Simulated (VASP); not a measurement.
Set up this calculation in VASP 6.6.1, as the native input.

```yaml
Task: single point
Functional: PBE
Potentials_or_basis: VASP PAW PBE potentials, release 64 (Fe, Si)
Cutoff: 520 eV
k_mesh: 8 × 8 × 6
Occupations: fermi-dirac, width 0.05 eV
Spin: collinear spin, ferromagnetic start
Starting_moments: "[3.0, 3.0, 3.0, 3.0, 0.0, 0.0] μB"
Further_INCAR_settings: ALGO = Normal; EDIFF = 1e-07; NBANDS = 33
```

The structure of Fe2Si lies in POSCAR:

```
Fe2Si
1.0
    3.8999392367      0.0000000000      0.0000000000
   -1.9499696184      3.3774464522      0.0000000000
    0.0000000000      0.0000000000      4.8174430800
Fe Si
4 2
Direct
    0.0000000000      0.0000000000      0.0000000000
    0.0000000000      0.0000000000      0.5000000000
    0.6666666667      0.3333333333      0.3209279000
    0.3333333333      0.6666666667      0.6790721000
    0.3333333333      0.6666666667      0.1811830400
    0.6666666667      0.3333333333      0.8188169600
```

The cell comes from a database or a generator and needn't be the stable form of this composition.

The input as run:

INCAR

```
SYSTEM = Fe2Si
PREC     = Accurate       ! precision mode
ENCUT    = 520            ! plane-wave cutoff, eV
EDIFF    = 1E-7           ! SCF threshold, eV
ISMEAR   = -1             ! smearing method
SIGMA    = 0.05           ! smearing width, eV
LREAL    = .False.        ! projectors in reciprocal space
LASPH    = .True.         ! aspherical terms in the spheres
NELM     = 120            ! most SCF steps
ALGO     = Normal         ! electronic algorithm
ISIF     = 2              ! what is computed and relaxed
LWAVE    = .False.        ! write WAVECAR
LCHARG   = .True.         ! write CHGCAR
ISPIN    = 2              ! spin polarisation
MAGMOM   = 3 3 3 3 0 0    ! initial moments
LORBIT   = 11             ! projections on sites
LMAXMIX  = 4              ! l up to which the mixer works
GGA      = PE             ! functional
LELF     = .True.         ! ELF
LVHAR    = .True.       
NBANDS   = 33             ! bands
```

KPOINTS

```
regular mesh
0
Gamma
  8 8 6
  0 0 0
```

Potentials or basis: VASP PAW PBE potentials, release 64 (Fe, Si).

Launch:

```sh
$ cat potpaw_PBE.64/Fe/POTCAR potpaw_PBE.64/Si/POTCAR > POTCAR
$ mpirun -np 1 vasp_std > vasp.out
```

It gave:

The pressure is 4.3 GPa. The largest force is 0.075 eV/Å. The band gap on the k mesh is none (metal or under the smearing width) and the net moment is 4.05 μB per cell. The site moments are Fe +0.14, +2.55, +0.72; Si -0.02 μB. The valence electrons inside the program's atomic spheres are Fe 7.62, 7.36, 7.65; Si 1.62.

It took 3.6 min on 1 thread of Intel(R) Xeon(R) Platinum 8488C (Sapphire Rapids), with other jobs on the host, peak memory 0.29 GiB.
